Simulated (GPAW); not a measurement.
Write an ASE script for GPAW 26.7.0 that does the following.

* Task: relaxation of cell and atoms
* Functional: PBEsol
* Potentials or basis: PAW data sets generated in the run's folder for this functional
* Cutoff: 600 eV
* Basis: pw
* k mesh: 10 × 10 × 10
* Occupations: fermi-dirac, width 0.05 eV
* Spin: no spin polarisation
* Target pressure: 30 GPa
* Maxiter: 150
* Optimizer: BFGS
* Fmax: 0.02 eV/Å
* Max steps: 60
* Target pressure: 30 GPa
* Convergence: density=1e-05 forces=0.0001

Crystal: Hf.

```
Hf
1.0
    -1.80500    1.80500    1.80500
     1.80500   -1.80500    1.80500
     1.80500    1.80500   -1.80500
Hf
1
Direct
  0.00000 0.00000 0.00000
```

This isn't the form of Hf at room conditions, which is hcp.

The input as run:

run.py

```python
from ase import Atoms
from ase.filters import FrechetCellFilter
from ase.io import write
from ase.optimize import BFGS
from ase.units import GPa
from gpaw import GPAW, PW, setup_paths

setup_paths.insert(0, '.')

atoms = Atoms(['Hf'],
              cell=[[-1.805, 1.805, 1.805],
                    [1.805, -1.805, 1.805],
                    [1.805, 1.805, -1.805]],
              scaled_positions=[[0.0, 0.0, 0.0]],
              pbc=True)

calc = GPAW(mode=PW(600),
            xc='PBEsol',
            kpts={'size': (10, 10, 10), 'gamma': True},
            occupations={'name': 'fermi-dirac', 'width': 0.05},
            nbands=14,
            convergence={'density': 1e-05, 'forces': 0.0001},
            maxiter=150,
            txt='gpaw.txt')
atoms.calc = calc
opt = BFGS(FrechetCellFilter(atoms, scalar_pressure=30 * GPa), trajectory='relax.traj', logfile='-')
done = opt.run(fmax=0.02, steps=60)
calc.write('gs.gpw')
write('result.traj', atoms)
print('Converged:', done)
print('Cell:', atoms.cell.cellpar().round(4))
print('Volume:', round(atoms.get_volume(), 4))
print(atoms.get_scaled_positions().round(5))
```

Potentials or basis: PAW data sets generated in the run's folder for this functional, pw.

Run with:

```bash
$ gpaw-setup -f PBEsol Hf
$ OMP_NUM_THREADS=1 python run.py
```

It gave:

| Quantity | Value |
| --- | --- |
| Relaxed volume | 17.44 Å³/atom |
| Relaxed cell | a = 2.829 Å, b = 2.829 Å, c = 2.829 Å, α = 109.47°, β = 109.47°, γ = 109.47° |
| Space group after relaxing (to 0.05 Å) | Im-3m (No. 229) |
| Energy change on relaxing (the enthalpy is what falls) | +260.8 meV/atom |
| Ionic steps | 4 |
| Pressure after relaxing | 30.0 GPa |
| Band gap on the k mesh | none (metal or under the smearing width) |

Caveat: the real-space grid changes only in steps as the cell moves; the volume moved by over 15 % at a fixed basis, so the end points are rough.

Run time: 35 s on 1 thread of Arm Neoverse V1, with other jobs on the host, peak memory 0.16 GiB.
